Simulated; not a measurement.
**GaNi: frozen-core PAW against all-electron methods**

```
Ga Ni
1.0
     2.87758    0.00000    0.00000
     0.00000    2.87758    0.00000
     0.00000    0.00000    2.87758
Ga Ni
1 1
Direct
  0.00000 0.00000 0.00000
  0.50000 0.50000 0.50000
```

Atoms are numbered in the order listed.

Structure from Materials Project entry mp-1941 (possibly hypothetical), not relaxed further.

Spin polarisation is left out, and whether a magnetic state lies lower isn't shown here.

Levels of theory: DFT, r2SCAN, PAW with the program's default frozen-core files, scalar-relativistic; DFT, r2SCAN, all-electron LAPW, scalar-relativistic.

For PAW: a Γ-centred 14×14×14 k mesh, Fermi–Dirac smearing of 0.05 eV, cutoff 500 eV, no spin polarisation; the PAW files were made with PBE, and the program remakes their frozen cores for this functional. LAPW targets a basis error of 0.25 meV/atom. The runs share mesh, smearing and spin set-up. Plane-wave (PAW) pressures include the program's estimate of the Pulay term.

Stress and pressure are positive in compression.

Levels count from the Fermi level.

```csv
quantity,PAW,LAPW
pressure (GPa),?,?
highest filled level at Γ (eV),-1.464,-1.462
lowest empty level at Γ (eV),5.252,5.250
highest filled level at M (eV),-1.013,-1.011
lowest empty level at M (eV),1.651,1.656
```

(1) What belongs in the row "pressure (GPa)", column "LAPW"?

(2) What belongs in the row "pressure (GPa)", column "PAW"?

## Answers

(1) -0.02.

(2) 0.06.

Time and hardware: of two timed runs behind this (inputs of 2 atoms), the shorter took 6.3 s of wall time and the longer 23 s, on one thread (processor not recorded). The program was a development build.
